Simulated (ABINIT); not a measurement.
# TiAu (Pm-3m) in ABINIT: convergence with pawecutdg

Aim: find how far pawecutdg must go before the results for TiAu settle, at PBE. This setting moves, with any that are tied to it; all else stays.

All numbers are computed with ABINIT 10.8.3 (patched build); they aren't measurements. Logs are shortened: lines on timing, memory, paths and dates and some standing lists are left out, and cuts for length are marked. The log counts tension as positive stress, the text compression.

**1. The crystal as given**

The structure is cubic, space group Pm-3m (No. 221). The conventional cell has a = 3.254 Å, b = 3.254 Å, c = 3.254 Å, α = 90.00°, β = 90.00°, γ = 90.00°. Au (site symmetry m-3m) is surrounded by 8 Ti at 2.82 Å. Ti (site symmetry m-3m) is surrounded by 8 Au at 2.82 Å.

Measurements of this composition are mostly on another form, of space group No. 51.

**2. With pawecutdg 20.6**

Input file run.abi:

```
# Pseudopotentials
pp_dirpath "./"
pseudos "Au.GGA_PBE-JTH.xml, Ti.GGA_PBE-JTH.xml"

# Structure
acell 3*1.0
rprim
     6.1491688095     0.0000000000     0.0000000000
     0.0000000000     6.1491688095     0.0000000000
     0.0000000000     0.0000000000     6.1491688095
ntypat 2
znucl 79 22
natom 2
typat 1 2
xred
     0.0000000000     0.0000000000     0.0000000000
     0.5000000000     0.5000000000     0.5000000000

# Plane-wave basis
ecut 20.0
pawecutdg 20.6
pawxcdev 0

# k points
kptopt 1
ngkpt 8 8 8
nshiftk 1
shiftk 0.0 0.0 0.0

# Exchange and correlation
ixc 11

# Bands and occupations
nband 16
occopt 6
tsmear 0.05 eV

# SCF cycle
nstep 100
tolvrs 1.0e-9

# Output
iomode 3
prtwf 0
prtden 0
prteig 0
prtebands 0
```

Potentials or basis: JTH PAW PBE v2.0.

Launch:

```
$ abinit run.abi > log 2>&1
```

run.abo:

```text
.Version 10.8.3 of ABINIT
 Symmetries : space group Pm -3 m (#221); Bravais cP (primitive cubic)
================================================================================
 Values of the parameters that define the memory need of the present run
     intxc =       0    ionmov =       0      iscf =      17    lmnmax =      18
     lnmax =       6     mgfft =      27  mpssoang =       3    mqgrid =    3001
     natom =       2  nloc_mem =       2    nspden =       1   nspinor =       1
    nsppol =       1      nsym =      48    n1xccc =       1    ntypat =       2
    occopt =       6   xclevel =       2
       mpw =        1008          nfft =       19683          nkpt =          35
 PAW method is used; the additional fine FFT grid is defined by:
   mgfftf=        27    nfftf =     19683
================================================================================
================================================================================

--------------------------------------------------------------------------------
------------- Echo of variables that govern the present computation ------------
--------------------------------------------------------------------------------
 -outvars: echo values of preprocessed input variables --------
            acell      1.0000000000E+00  1.0000000000E+00  1.0000000000E+00 Bohr
              amu      1.96966540E+02  4.78800000E+01
             ecut      2.00000000E+01 Hartree
              ixc          11
         kptrlatt        8    0    0      0    8    0      0    0    8
          kptrlen      4.91933505E+01
            natom           2
            nband          16
            ngfft          27      27      27
          ngfftdg          27      27      27
             nkpt          35
            nstep         100
             nsym          48
           ntypat           2
           occopt           6
        pawecutdg      2.06000000E+01 Hartree
         pawxcdev           0
           prtden           0
        prtebands           0
           prteig           0
            prtwf           0
            rprim      6.1491688095E+00  0.0000000000E+00  0.0000000000E+00
                       0.0000000000E+00  6.1491688095E+00  0.0000000000E+00
[... 200 lines left out ...]
'-kT*entropy'       : -2.33958946534358E-05
total_energy        : -9.28290637596865E+01
total_energy_eV     : -2.52600750881763E+03
...

--- !EnergyTermsDC
iteration_state     : {dtset: 1, }
comment             : '"Double-counting" decomposition of free energy'
band_energy         : -7.08209528559630E+00
Ewald energy        : -7.83516405226241E+01
psp_core            :  6.00403872908379E+00
xc_dc               : -1.40824614966879E+01
PAW spherical_terms :  6.83061540923722E-01
internal            : -9.28290970349008E+01
'-kT*entropy'       : -2.33958946534358E-05
total_energy_dc     : -9.28291204307955E+01
total_energy_dc_eV  : -2.52600905091706E+03
...

--- !EnergyTermsWithPAWCore
iteration_state     : {dtset: 1, }
comment             : 'Components of total free energy, including PAW core contributions'
Total energy        : -1.98658223081440E+04
Total energy DC     : -1.98658223648151E+04
Total energy (eV)   : -5.40576563920933E+05
Total energy DC (eV): -5.40576565463032E+05
...

 Cartesian components of stress tensor (hartree/bohr^3)
  sigma(1 1)= -3.45637483E-05  sigma(3 2)=  0.00000000E+00
  sigma(2 2)= -3.45637483E-05  sigma(3 1)=  0.00000000E+00
  sigma(3 3)= -3.45637483E-05  sigma(2 1)=  0.00000000E+00

-Cartesian components of stress tensor (GPa)         [Pressure=  1.0169E+00 GPa]
- sigma(1 1)= -1.01690058E+00  sigma(3 2)=  0.00000000E+00
- sigma(2 2)= -1.01690058E+00  sigma(3 1)=  0.00000000E+00
- sigma(3 3)= -1.01690058E+00  sigma(2 1)=  0.00000000E+00

== END DATASET(S) ==============================================================
================================================================================

 -outvars: echo values of variables after computation  --------
            acell      1.0000000000E+00  1.0000000000E+00  1.0000000000E+00 Bohr
           etotal     -9.2829120431E+01
            fcart     -0.0000000000E+00 -0.0000000000E+00 -0.0000000000E+00
                      -0.0000000000E+00 -0.0000000000E+00 -0.0000000000E+00
            rprim      6.1491688095E+00  0.0000000000E+00  0.0000000000E+00
                       0.0000000000E+00  6.1491688095E+00  0.0000000000E+00
                       0.0000000000E+00  0.0000000000E+00  6.1491688095E+00
           strten     -3.4563748330E-05 -3.4563748330E-05 -3.4563748330E-05
                       0.0000000000E+00  0.0000000000E+00  0.0000000000E+00
           xangst      0.0000000000E+00  0.0000000000E+00  0.0000000000E+00
                       1.6269999989E+00  1.6269999989E+00  1.6269999989E+00
             xred      0.0000000000E+00  0.0000000000E+00  0.0000000000E+00
                       5.0000000000E-01  5.0000000000E-01  5.0000000000E-01
 Calculation completed.
```

It took 39 s on 1 thread of AMD EPYC 7B13 (Zen 3), shared host; peak memory 0.1 GiB.

Results:

```
Free energy                                           : -2526.0091 eV
Pressure                                              : 1.0 GPa
Band gap on the k mesh                                : none (metal or under the smearing width)
Valence electrons inside the program's atomic spheres : Au 9.59; Ti 10.02
```

**3. With pawecutdg 24**

Changes to run.abi since step 2:

```diff
@@ -20,3 +20,3 @@
 ecut 20.0
-pawecutdg 20.6
+pawecutdg 24.0
 pawxcdev 0
```

Potentials or basis: JTH PAW PBE v2.0.

Launch:

```
$ abinit run.abi > log 2>&1
```

Wall time 37 s (1 thread of AMD EPYC 7B13 (Zen 3), shared host); peak memory 0.1 GiB.

The run converged. Its results:

| Property | Result |
| --- | --- |
| Free energy | -2526.0128 eV |
| Pressure | 1.1 GPa |
| Band gap on the k mesh | none (metal or under the smearing width) |
| Valence electrons inside the program's atomic spheres | Au 9.60; Ti 10.06 |

**4. With pawecutdg 30**

Changes to run.abi since step 3:

```diff
@@ -20,3 +20,3 @@
 ecut 20.0
-pawecutdg 24.0
+pawecutdg 30.0
 pawxcdev 0
```

Launch:

```
$ abinit run.abi > log 2>&1
```

Wall time 32 s (1 thread of AMD EPYC 7B13 (Zen 3), shared host); peak memory 0.11 GiB.

Results (log left out):

```yaml
Free_energy: -2526.0118 eV
Pressure: 1.2 GPa
Band_gap_on_the_k_mesh: none (metal or under the smearing width)
Valence_electrons_inside_the_program's_atomic_spheres: Au 9.60; Ti 10.03
```

**5. With pawecutdg 36**

Changes to run.abi since step 4:

```diff
@@ -20,3 +20,3 @@
 ecut 20.0
-pawecutdg 30.0
+pawecutdg 36.0
 pawxcdev 0
```

Launch:

```
$ abinit run.abi > log 2>&1
```

It took 30 s on 1 thread of AMD EPYC 7B13 (Zen 3), shared host; peak memory 0.11 GiB.

Results (log left out):

```yaml
Free_energy: -2526.0127 eV
Pressure: 1.1 GPa
Band_gap_on_the_k_mesh: none (metal or under the smearing width)
Valence_electrons_inside_the_program's_atomic_spheres: Au 9.58; Ti 10.06
```

**6. With pawecutdg 44**

Changes to run.abi since step 5:

```diff
@@ -20,3 +20,3 @@
 ecut 20.0
-pawecutdg 36.0
+pawecutdg 44.0
 pawxcdev 0
```

Potentials or basis: JTH PAW PBE v2.0.

Launch:

```
$ abinit run.abi > log 2>&1
```

Wall time 38 s (1 thread of AMD EPYC 7B13 (Zen 3), shared host); peak memory 0.12 GiB.

Results (log left out):

* Free energy: -2526.0131 eV
* Pressure: 1.1 GPa
* Band gap on the k mesh: none (metal or under the smearing width)
* Valence electrons inside the program's atomic spheres: Au 9.61; Ti 10.05

**7. With pawecutdg 54**

Changes to run.abi since step 6:

```diff
@@ -20,3 +20,3 @@
 ecut 20.0
-pawecutdg 44.0
+pawecutdg 54.0
 pawxcdev 0
```

Launch:

```
$ abinit run.abi > log 2>&1
```

Run time: 34 s. Hardware: 1 thread of AMD EPYC 7B13 (Zen 3), shared host; peak memory 0.13 GiB.

It converged, with:

| Item | Value |
| --- | --- |
| Free energy | -2526.0133 eV |
| Pressure | 1.1 GPa |
| Band gap on the k mesh | none (metal or under the smearing width) |
| Valence electrons inside the program's atomic spheres | Au 9.59; Ti 10.06 |

**8. With pawecutdg 66**

Changes to run.abi since step 7:

```diff
@@ -20,3 +20,3 @@
 ecut 20.0
-pawecutdg 54.0
+pawecutdg 66.0
 pawxcdev 0
```

Launch:

```
$ abinit run.abi > log 2>&1
```

Wall time 32 s (1 thread of AMD EPYC 7B13 (Zen 3), shared host); peak memory 0.14 GiB.

Results (log left out):

| Property | Result |
| --- | --- |
| Free energy | -2526.0136 eV |
| Pressure | 1.1 GPa |
| Band gap on the k mesh | none (metal or under the smearing width) |
| Valence electrons inside the program's atomic spheres | Au 9.60; Ti 10.05 |

**9. Result**

| pawecutdg | energy less the tightest run (meV/atom) | pressure (GPa) | SCF cycles | CPU time (s) | peak memory (GiB) |
| --- | --- | --- | --- | --- | --- |
| 20.6 | 2.26 | 1.02 | 31 | 39 | 0.1 |
| 24 | 0.38 | 1.11 | 30 | 37 | 0.1 |
| 30 | 0.89 | 1.18 | 25 | 32 | 0.11 |
| 36 | 0.42 | 1.10 | 23 | 30 | 0.11 |
| 44 | 0.22 | 1.15 | 28 | 38 | 0.12 |
| 54 | 0.13 | 1.10 | 25 | 34 | 0.13 |
| 66 | 0.00 | 1.13 | 25 | 32 | 0.14 |

Against the tightest run, the energy stays within 1 meV/atom from 24 on; the pressure stays within 0.1 GPa from 24 on. The tightest run that finished is the yardstick and may itself not be fully converged.
